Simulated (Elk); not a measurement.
CeAg: levels along high-symmetry lines

```xyz
2
Lattice="3.2030 0.0000 0.0000 0.0000 3.2030 0.0000 0.0000 0.0000 4.6388" Properties=species:S:1:pos:R:3 pbc="T T T"
Ce    1.6015    1.6015    2.3194
Ag    0.0000    0.0000    0.0000
```

Atom numbers follow the list: Ce1, Ag2.

Structure from Materials Project entry mp-11841 (possibly hypothetical), not relaxed further.

Where the f shell is localised, expect the real compound to differ from this run without U.

Runs of this kind can end on a higher state of the open shell or of the magnetic order, so this needn't be the ground state of the method.

Spin–orbit coupling is left out, though it moves levels of the heavy atoms by tenths of an eV or more.

Computed with DFT, PBE, all-electron APW+lo, Dirac cores, scalar-relativistic bands in Elk 11.2.3 with local patches.

The runs use a Γ-centred 9×9×6 k mesh, Fermi–Dirac smearing of 0.0272 eV, R·Kmax = 8 on the mean sphere radius, lmax = 10, spin-polarised from start moments Ce1 up, ending with a cell moment of 0.31 μB; no run of a second program bears this one out, and levels, gaps and moments can depend on Elk's basis and start.

Points in fractions of the reciprocal vectors of this cell: Γ (0, 0, 0), X (0, 0.5, 0), M (0.5, 0.5, 0), Z (0, 0, 0.5), R (0, 0.5, 0.5), A (0.5, 0.5, 0.5). The path joins them by straight lines in the order Γ–X–M–Γ–Z–R–A–Z–X; legs that retrace an earlier one aren't tabulated. Energies are in eV from the Fermi level.

Task: List the spin-up levels at R between -8 and 6 eV.

Result: -5.25, -5.17, -4.61, -4.44, -4.36, -2.05, -0.12, 0.03, 0.17, 0.22, 0.32, 0.41, 0.53, 0.89, 1.41, 3.10, 3.72, 4.68, 5.64.

Task: List the spin-up levels at X between -8 and 6 eV.

Result: -5.06, -4.74, -4.36, -4.30, -4.26, -1.65, -1.05, -0.74, 0.10, 0.16, 0.19, 0.52, 0.57, 0.58, 0.80, 0.89, 3.11, 5.48.

Task: List the spin-down levels at X between -8 and 6 eV.

Result: -5.05, -4.74, -4.36, -4.29, -4.25, -1.60, -0.99, -0.67, 0.25, 0.26, 0.38, 0.67, 0.73, 0.77, 0.92, 1.06, 3.17, 5.56.

Task: What is the band gap?

Result: None at this level of theory (metallic, semimetallic, or a small gap that the functional closes).

Timing: the Elk run behind this (2 atoms in its input) took 8.3 min (wall time) on one thread (processor not recorded).
